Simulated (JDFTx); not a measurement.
# TiAs (P6_3/mmc) in JDFTx: equation of state

Aim: energy against volume of TiAs in PBEsol, for its equilibrium volume and stiffness.

Everything below comes from runs of JDFTx 1.7.0 (patched build). Logs are shortened: lines on timing, memory, paths and dates and some standing lists are left out, and cuts for length are marked. The log counts tension as positive stress, the text compression.

### 1 Starting point

It takes space group P6_3/mmc (No. 194, hexagonal). The conventional cell has a = 3.680 Å, b = 3.680 Å, c = 6.024 Å, α = 90.00°, β = 90.00°, γ = 120.00°. As (site symmetry -6m2) has 6 Ti at 2.60 Å as nearest neighbours. Ti (site symmetry -3m) has 6 As at 2.60 Å as nearest neighbours.

The cell is a database's computed one.

### 2 Equation of state, PBEsol, 16.60 Å³/atom (volume scaled by 0.94)

Input file TiAs.in:

```
lattice \
    6.8125771109    -3.4062885554     0.0000000000 \
    0.0000000000     5.8998648433     0.0000000000 \
    0.0000000000     0.0000000000    11.1507079941
coords-type Lattice
ion As     0.3333333333     0.6666666667     0.2500000000 1
ion As     0.6666666667     0.3333333333     0.7500000000 1
ion Ti     0.0000000000     0.0000000000     0.0000000000 1
ion Ti     0.0000000000     0.0000000000     0.5000000000 1

ion-species pseudo/As.upf
ion-species pseudo/Ti.upf
elec-cutoff 42 336
elec-ex-corr gga-PBEsol
kpoint-folding 8 8 5
elec-smearing Fermi 0.0018374661
elec-n-bands 36
electronic-SCF nIterations 100 energyDiffThreshold 1e-09
electronic-minimize nIterations 30 energyDiffThreshold 1e-7
forces-output-coords Cartesian

dump-name run.$VAR
dump End Ecomponents EigStats BandEigs Kpoints Forces Stress ElecDensity Dtot KEdensity
```

Potentials or basis: PseudoDojo-SR-PBEsol-0.4.1-standard with smoothed tails.

Command:

```
$ jdftx -c 1 -i TiAs.in -o TiAs.out
```

Output:

```text
*************** JDFTx 1.7.0 (patched build) ***************

Input parsed successfully to the following command list (including defaults):
[... the input with its defaults ...]

---------- Setting up symmetries ----------

Found 24 point-group symmetries of the bravais lattice
Found 24 space-group symmetries with basis
Applied RMS atom displacement 2.78122e-10 bohrs to make symmetries exact.

---------- Initializing the Grid ----------
R =
[      6.81258     -3.40629            0  ]
[            0      5.89986            0  ]
[            0            0      11.1507  ]
unit cell volume = 448.184
G =
[   0.922292   0.532486         -0  ]
[          0    1.06497          0  ]
[          0         -0   0.563479  ]
Minimum fftbox size, Smin = [  60  60  96  ]
Chosen fftbox size, S = [  60  60  96  ]

---------- Initializing tighter grid for wavefunction operations ----------
R =
[      6.81258     -3.40629            0  ]
[            0      5.89986            0  ]
[            0            0      11.1507  ]
unit cell volume = 448.184
G =
[   0.922292   0.532486         -0  ]
[          0    1.06497          0  ]
[          0         -0   0.563479  ]
Minimum fftbox size, Smin = [  40  40  68  ]
Chosen fftbox size, S = [  40  40  70  ]

---------- Exchange Correlation functional ----------
Initalized PBEsol GGA exchange.
Initalized PBEsol GGA correlation.

---------- Setting up pseudopotentials ----------
Width of ionic core gaussian charges (only for fluid interactions / plotting) set to 0

Reading pseudopotential file 'pseudo/As.upf':
  'As' pseudopotential, 'PBESOL' functional
  Generated using ONCVPSP code by D. R. Hamann
  15 valence electrons, 3 orbitals, 6 projectors, 1001 radial grid points, with lMax = 2
    3D    l: 2   occupation: 10.0   eigenvalue: -1.493596
    4S    l: 0   occupation:  2.0   eigenvalue: -0.532985
    4P    l: 1   occupation:  3.0   eigenvalue: -0.190970
  Core radius for overlap checks: 1.74 bohrs.

Reading pseudopotential file 'pseudo/Ti.upf':
  'Ti' pseudopotential, 'PBESOL' functional
  Generated using ONCVPSP code by D. R. Hamann
  12 valence electrons, 4 orbitals, 6 projectors, 1001 radial grid points, with lMax = 2
    3S    l: 0   occupation:  2.0   eigenvalue: -2.295026
    3P    l: 1   occupation:  6.0   eigenvalue: -1.424955
    3D    l: 2   occupation:  2.0   eigenvalue: -0.157121
    4S    l: 0   occupation:  2.0   eigenvalue: -0.164537
  Core radius for overlap checks: 1.61 bohrs.

Initialized 2 species with 4 total atoms.

Folded 1 k-points by 8x8x5 to 320 k-points.

---------- Setting up k-points, bands, fillings ----------
Reduced to 30 k-points under symmetry.
Computing the number of bands and number of electrons
Calculating initial fillings.
nElectrons:  54.000000   nBands: 36   nStates: 30

----- Setting up reduced wavefunction bases (one per k-point) -----
average nbasis = 5827.091 , ideal nbasis = 5826.716

---------- Setting up ewald sum ----------
Optimum gaussian width for ewald sums = 2.423178 bohr.
Real space sum over 1089 unit cells with max indices [  5  5  4  ]
Reciprocal space sum over 2873 terms with max indices [  6  6  8  ]

---------- Allocating electronic variables ----------
Initializing wave functions:  linear combination of atomic orbitals
As pseudo-atom occupations:   s ( 2 )  p ( 3 )  d ( 10 )
Ti pseudo-atom occupations:   s ( 2 2 )  p ( 6 )  d ( 2 )
	FillingsUpdate:  mu: +0.546180889  nElectrons: 54.000000
LCAOMinimize: Iter:   0  F: -308.5197088317505063  |grad|_K:  9.772e-04  alpha:  1.000e+00
	FillingsUpdate:  mu: +0.569242481  nElectrons: 54.000000
LCAOMinimize: Iter:   1  F: -308.5261849226315576  |grad|_K:  2.404e-04  alpha:  2.776e-01  linmin: -3.383e-02  cgtest:  2.863e-01
LCAOMinimize: Encountered beta<0, resetting CG.
[... 7 lines of inner loops ...]
LCAOMinimize: Iter:   5  F: -308.5271776902363285  |grad|_K:  3.980e-07  alpha:  4.654e-01  linmin:  4.730e-05  cgtest: -1.760e-02
	FillingsUpdate:  mu: +0.567574311  nElectrons: 54.000000
LCAOMinimize: Iter:   6  F: -308.5271776918305022  |grad|_K:  8.403e-08  alpha:  4.405e-01  linmin: -1.093e-04  cgtest:  1.480e-02
LCAOMinimize: Converged (|Delta F|<1.000000e-06 for 2 iters).

-------- Electronic minimization -----------
Will mix electronic density at each iteration.
	FillingsUpdate:  mu: +0.567574311  nElectrons: 54.000000
	FillingsUpdate:  mu: +0.548889194  nElectrons: 54.000000
SCF: Cycle:  0   F: -308.643080586785118   dF: -1.159e-01   |Residual|: 1.474e-01   |deigs|: 9.460e-03
	FillingsUpdate:  mu: +0.532625443  nElectrons: 54.000000
SCF: Cycle:  1   F: -308.656161048339413   dF: -1.308e-02   |Residual|: 6.261e-02   |deigs|: 2.369e-02
	FillingsUpdate:  mu: +0.531552308  nElectrons: 54.000000
SCF: Cycle:  2   F: -308.659075206083742   dF: -2.914e-03   |Residual|: 2.158e-02   |deigs|: 1.382e-02
	FillingsUpdate:  mu: +0.529121877  nElectrons: 54.000000
SCF: Cycle:  3   F: -308.659311863836990   dF: -2.367e-04   |Residual|: 9.153e-03   |deigs|: 3.749e-03
	FillingsUpdate:  mu: +0.529848647  nElectrons: 54.000000
SCF: Cycle:  4   F: -308.659326292535752   dF: -1.443e-05   |Residual|: 3.117e-03   |deigs|: 1.591e-03
	FillingsUpdate:  mu: +0.529451865  nElectrons: 54.000000
SCF: Cycle:  5   F: -308.659335815366433   dF: -9.523e-06   |Residual|: 5.581e-04   |deigs|: 6.864e-04
	FillingsUpdate:  mu: +0.529508324  nElectrons: 54.000000
SCF: Cycle:  6   F: -308.659336514824872   dF: -6.995e-07   |Residual|: 4.535e-04   |deigs|: 6.134e-05
	FillingsUpdate:  mu: +0.529465615  nElectrons: 54.000000
SCF: Cycle:  7   F: -308.659337113655965   dF: -5.988e-07   |Residual|: 1.667e-04   |deigs|: 4.643e-05
	FillingsUpdate:  mu: +0.529478342  nElectrons: 54.000000
SCF: Cycle:  8   F: -308.659337336882345   dF: -2.232e-07   |Residual|: 1.818e-05   |deigs|: 3.447e-05
	FillingsUpdate:  mu: +0.529478484  nElectrons: 54.000000
SCF: Cycle:  9   F: -308.659337409128796   dF: -7.225e-08   |Residual|: 2.291e-05   |deigs|: 7.782e-06
	FillingsUpdate:  mu: +0.529477979  nElectrons: 54.000000
SCF: Cycle: 10   F: -308.659337445612550   dF: -3.648e-08   |Residual|: 1.026e-05   |deigs|: 6.651e-06
	FillingsUpdate:  mu: +0.529476791  nElectrons: 54.000000
SCF: Cycle: 11   F: -308.659337457533582   dF: -1.192e-08   |Residual|: 1.319e-05   |deigs|: 5.831e-06
	FillingsUpdate:  mu: +0.529476831  nElectrons: 54.000000
SCF: Cycle: 12   F: -308.659337462639144   dF: -5.106e-09   |Residual|: 2.319e-06   |deigs|: 7.505e-06
	FillingsUpdate:  mu: +0.529477185  nElectrons: 54.000000
SCF: Cycle: 13   F: -308.659337464172324   dF: -1.533e-09   |Residual|: 1.426e-06   |deigs|: 6.956e-06
	FillingsUpdate:  mu: +0.529477107  nElectrons: 54.000000
SCF: Cycle: 14   F: -308.659337464847226   dF: -6.749e-10   |Residual|: 1.437e-06   |deigs|: 5.318e-06
	FillingsUpdate:  mu: +0.529476810  nElectrons: 54.000000
SCF: Cycle: 15   F: -308.659337465105466   dF: -2.582e-10   |Residual|: 7.497e-07   |deigs|: 6.611e-06
SCF: Converged (|Delta E|<1.000000e-09 for 2 iters).

Setting wave functions to eigenvectors of Hamiltonian

# Stress tensor in Cartesian coordinates [Eh/a0^3]:
[ -0.000116803            0            0  ]
[            0 -0.000116803            0  ]
[            0            0 -0.000235009  ]

# Ionic positions in lattice coordinates:
ion As   0.333333333333333   0.666666666666667   0.250000000000000 1
ion As   0.666666666666667   0.333333333333333   0.750000000000000 1
ion Ti   0.000000000000000   0.000000000000000   0.000000000000000 1
ion Ti   0.000000000000000   0.000000000000000   0.500000000000000 1

# Forces in Cartesian coordinates:
force As   0.000000000000000   0.000000000000000   0.000000000000000 1
force As   0.000000000000000   0.000000000000000   0.000000000000000 1
force Ti   0.000000000000000  -0.000000000000000   0.000000000000000 1
force Ti  -0.000000000000000  -0.000000000000000  -0.000000000000000 1

# Energy components:
   Eewald =     -215.2695499347203452
       EH =       78.7158084411052812
     Eloc =     -225.5748157641304488
      Enl =     -103.4915122621058856
      Exc =      -64.5149383884628378
 Exc_core =       21.9492558461639469
       KE =      199.5276552508481700
-------------------------------------
     Etot =     -308.6580968113021299
       TS =        0.0012406538033531
-------------------------------------
        F =     -308.6593374651054660

IonicMinimize: Iter:   0  F: -308.659337465105466  |grad|_K:  1.917e-40
IonicMinimize: Converged (|grad|_K<1.000000e-04).

#--- Lowdin population analysis ---
# oxidation-state As -0.410 -0.410
# oxidation-state Ti +0.513 +0.513

Dumping 'run.eigStats' ...
	eMin: -1.563755 at state 0 ( [ +0.000000 +0.000000 +0.000000 ] spin 0 )
	HOMO: +0.528920 at state 5 ( [ +0.000000 +0.125000 +0.400000 ] spin 0 )
	mu  : +0.529477
	LUMO: +0.529612 at state 14 ( [ +0.000000 +0.500000 +0.400000 ] spin 0 )
	eMax: +0.741952 at state 0 ( [ +0.000000 +0.000000 +0.000000 ] spin 0 )
	HOMO-LUMO gap: +0.000692
	Optical gap  : +0.001816 at state 17 ( [ +0.125000 +0.125000 +0.400000 ] spin 0 )
Done!
```

Wall time 2.6 min (1 thread of Intel Xeon 6975P-C (Granite Rapids), shared host); peak memory 0.38 GiB.

What came out:

```yaml
Free_energy: -8399.0485 eV
Pressure: 4.6 GPa
Band_gap_on_the_k_mesh: none (metal or under the smearing width)
Loewdin_charges: As -0.41; Ti +0.51 e
```

### 3 Equation of state, PBEsol, 16.96 Å³/atom (volume scaled by 0.96)

Changes to TiAs.in since step 2:

```diff
@@ -1,5 +1,5 @@
 lattice \
-    6.8125771109    -3.4062885554     0.0000000000 \
-    0.0000000000     5.8998648433     0.0000000000 \
-    0.0000000000     0.0000000000    11.1507079941
+    6.8605545868    -3.4302772933     0.0000000000 \
+    0.0000000000     5.9414145563     0.0000000000 \
+    0.0000000000     0.0000000000    11.2292366940
 coords-type Lattice
@@ -22,2 +22,2 @@
 dump-name run.$VAR
-dump End Ecomponents EigStats BandEigs Kpoints Forces Stress ElecDensity Dtot KEdensity
+dump End Ecomponents EigStats BandEigs Kpoints Forces Stress
```

Potentials or basis: PseudoDojo-SR-PBEsol-0.4.1-standard with smoothed tails.

Command:

```
$ jdftx -c 1 -i TiAs.in -o TiAs.out
```

Wall time 3.2 min (1 thread of Intel Xeon 6975P-C (Granite Rapids), shared host); peak memory 0.37 GiB.

Results (log left out):

- Free energy: -8399.0756 eV
- Pressure: 1.6 GPa
- Band gap on the k mesh: none (metal or under the smearing width)
- Loewdin charges: As -0.43; Ti +0.53 e

### 4 Equation of state, PBEsol, 17.31 Å³/atom (volume scaled by 0.98)

Changes to TiAs.in since step 3:

```diff
@@ -1,5 +1,5 @@
 lattice \
-    6.8605545868    -3.4302772933     0.0000000000 \
-    0.0000000000     5.9414145563     0.0000000000 \
-    0.0000000000     0.0000000000    11.2292366940
+    6.9078702516    -3.4539351258     0.0000000000 \
+    0.0000000000     5.9823911239     0.0000000000 \
+    0.0000000000     0.0000000000    11.3066821530
 coords-type Lattice
```

Command:

```
$ jdftx -c 1 -i TiAs.in -o TiAs.out
```

It took 3.3 min on 1 thread of Intel Xeon 6975P-C (Granite Rapids), shared host; peak memory 0.38 GiB.

It converged, with:

- Free energy: -8399.0777 eV
- Pressure: -1.1 GPa
- Band gap on the k mesh: none (metal or under the smearing width)
- Loewdin charges: As -0.44; Ti +0.55 e

### 5 Equation of state, PBEsol, 17.66 Å³/atom

Changes to TiAs.in since step 4:

```diff
@@ -1,5 +1,5 @@
 lattice \
-    6.9078702516    -3.4539351258     0.0000000000 \
-    0.0000000000     5.9823911239     0.0000000000 \
-    0.0000000000     0.0000000000    11.3066821530
+    6.9545464664    -3.4772732332     0.0000000000 \
+    0.0000000000     6.0228139117     0.0000000000 \
+    0.0000000000     0.0000000000    11.3830809715
 coords-type Lattice
```

Command:

```
$ jdftx -c 1 -i TiAs.in -o TiAs.out
```

It took 3.2 min on 1 thread of Intel Xeon 6975P-C (Granite Rapids), shared host; peak memory 0.38 GiB.

The run converged. Its results:

```yaml
Free_energy: -8399.0573 eV
Pressure: -3.5 GPa
Band_gap_on_the_k_mesh: none (metal or under the smearing width)
Loewdin_charges: As -0.46; Ti +0.56 e
```

### 6 Equation of state, PBEsol, 18.02 Å³/atom (volume scaled by 1.02)

Changes to TiAs.in since step 5:

```diff
@@ -1,5 +1,5 @@
 lattice \
-    6.9545464664    -3.4772732332     0.0000000000 \
-    0.0000000000     6.0228139117     0.0000000000 \
-    0.0000000000     0.0000000000    11.3830809715
+    7.0006044079    -3.5003022039     0.0000000000 \
+    0.0000000000     6.0627012590     0.0000000000 \
+    0.0000000000     0.0000000000    11.4584678107
 coords-type Lattice
```

Potentials or basis: PseudoDojo-SR-PBEsol-0.4.1-standard with smoothed tails.

Command:

```
$ jdftx -c 1 -i TiAs.in -o TiAs.out
```

Run time: 3.4 min. Hardware: 1 thread of Intel Xeon 6975P-C (Granite Rapids), shared host; peak memory 0.4 GiB.

The run converged. Its results:

```
Free energy            : -8399.0167 eV
Pressure               : -5.7 GPa
Band gap on the k mesh : none (metal or under the smearing width)
Loewdin charges        : As -0.47; Ti +0.58 e
```

### 7 Equation of state, PBEsol, 18.37 Å³/atom (volume scaled by 1.04)

Changes to TiAs.in since step 6:

```diff
@@ -1,5 +1,5 @@
 lattice \
-    7.0006044079    -3.5003022039     0.0000000000 \
-    0.0000000000     6.0627012590     0.0000000000 \
-    0.0000000000     0.0000000000    11.4584678107
+    7.0460641518    -3.5230320758     0.0000000000 \
+    0.0000000000     6.1020705521     0.0000000000 \
+    0.0000000000     0.0000000000    11.5328755308
 coords-type Lattice
```

Potentials or basis: PseudoDojo-SR-PBEsol-0.4.1-standard with smoothed tails.

Command:

```
$ jdftx -c 1 -i TiAs.in -o TiAs.out
```

Output:

```text
*************** JDFTx 1.7.0 (patched build) ***************

Input parsed successfully to the following command list (including defaults):
[... the input with its defaults ...]

---------- Setting up symmetries ----------

Found 24 point-group symmetries of the bravais lattice
Found 24 space-group symmetries with basis
Applied RMS atom displacement 2.87654e-10 bohrs to make symmetries exact.

---------- Initializing the Grid ----------
R =
[      7.04606     -3.52303            0  ]
[            0      6.10207            0  ]
[            0            0      11.5329  ]
unit cell volume = 495.863
G =
[    0.89173    0.51484         -0  ]
[          0    1.02968          0  ]
[          0         -0   0.544806  ]
Minimum fftbox size, Smin = [  60  60  96  ]
Chosen fftbox size, S = [  60  60  96  ]

---------- Initializing tighter grid for wavefunction operations ----------
R =
[      7.04606     -3.52303            0  ]
[            0      6.10207            0  ]
[            0            0      11.5329  ]
unit cell volume = 495.863
[... 108 lines left out ...]
[            0            0  0.000241025  ]

# Ionic positions in lattice coordinates:
ion As   0.333333333333333   0.666666666666667   0.250000000000000 1
ion As   0.666666666666667   0.333333333333333   0.750000000000000 1
ion Ti   0.000000000000000   0.000000000000000   0.000000000000000 1
ion Ti   0.000000000000000   0.000000000000000   0.500000000000000 1

# Forces in Cartesian coordinates:
force As  -0.000000000000000  -0.000000000000000   0.000000000000000 1
force As  -0.000000000000000  -0.000000000000000   0.000000000000000 1
force Ti   0.000000000000000   0.000000000000000   0.000000000000000 1
force Ti  -0.000000000000000   0.000000000000000   0.000000000000000 1

# Energy components:
   Eewald =     -208.1361135766902350
       EH =       82.5293886141909496
     Eloc =     -236.2862655657717141
      Enl =     -103.5656985797247245
      Exc =      -64.3597651658140251
 Exc_core =       21.9492572677239650
       KE =      199.2145236486485089
-------------------------------------
     Etot =     -308.6546733574372183
       TS =        0.0013406470792357
-------------------------------------
        F =     -308.6560140045164644

IonicMinimize: Iter:   0  F: -308.656014004516464  |grad|_K:  1.860e-36
IonicMinimize: Converged (|grad|_K<1.000000e-04).

#--- Lowdin population analysis ---
# oxidation-state As -0.488 -0.488
# oxidation-state Ti +0.591 +0.591

Dumping 'run.eigStats' ...
	eMin: -1.633759 at state 0 ( [ +0.000000 +0.000000 +0.000000 ] spin 0 )
	HOMO: +0.468530 at state 26 ( [ +0.250000 +0.250000 +0.400000 ] spin 0 )
	mu  : +0.468670
	LUMO: +0.468931 at state 14 ( [ +0.000000 +0.500000 +0.400000 ] spin 0 )
	eMax: +0.653117 at state 0 ( [ +0.000000 +0.000000 +0.000000 ] spin 0 )
	HOMO-LUMO gap: +0.000401
	Optical gap  : +0.001201 at state 17 ( [ +0.125000 +0.125000 +0.400000 ] spin 0 )
Done!
```

It took 3.6 min on 1 thread of Intel Xeon 6975P-C (Granite Rapids), shared host; peak memory 0.41 GiB.

Results:

```yaml
Free_energy: -8398.9580 eV
Pressure: -7.6 GPa
Band_gap_on_the_k_mesh: none (metal or under the smearing width)
Loewdin_charges: As -0.49; Ti +0.59 e
```

### 8 Equation of state, PBEsol, 18.72 Å³/atom (volume scaled by 1.06)

Changes to TiAs.in since step 7:

```diff
@@ -1,5 +1,5 @@
 lattice \
-    7.0460641518    -3.5230320758     0.0000000000 \
-    0.0000000000     6.1020705521     0.0000000000 \
-    0.0000000000     0.0000000000    11.5328755308
+    7.0909447514    -3.5454723757     0.0000000000 \
+    0.0000000000     6.1409382915     0.0000000000 \
+    0.0000000000     0.0000000000    11.6063353173
 coords-type Lattice
```

Command:

```
$ jdftx -c 1 -i TiAs.in -o TiAs.out
```

Wall time 3.7 min (1 thread of Intel Xeon 6975P-C (Granite Rapids), shared host); peak memory 0.4 GiB.

The run converged. Its results:

| Quantity | Value |
| --- | --- |
| Free energy | -8398.8831 eV |
| Pressure | -9.4 GPa |
| Band gap on the k mesh | none (metal or under the smearing width) |
| Loewdin charges | As -0.50; Ti +0.60 e |

### 9 Equation of state, PBEsol

Potentials or basis: PseudoDojo-SR-PBEsol-0.4.1-standard with smoothed tails.

No new run: the results of the series are fitted here.

What came out:

```
Equilibrium volume                        : 17.16 Å³/atom
Bulk modulus at fixed shape and positions : 130 GPa
Pressure derivative of the bulk modulus   : 4.3
```

Energy against volume, from the lowest point:
```
volume (Å³/atom)  energy (meV/atom)
          16.603               7.32
          16.957               0.52
          17.310               0.00
          17.663               5.11
          18.017              15.26
          18.370              29.93
          18.723              48.66
```

Caveat: the cell was scaled at fixed shape and fractional positions, which overstates the stiffness of a crystal with free parameters, most of all of layers and chains.
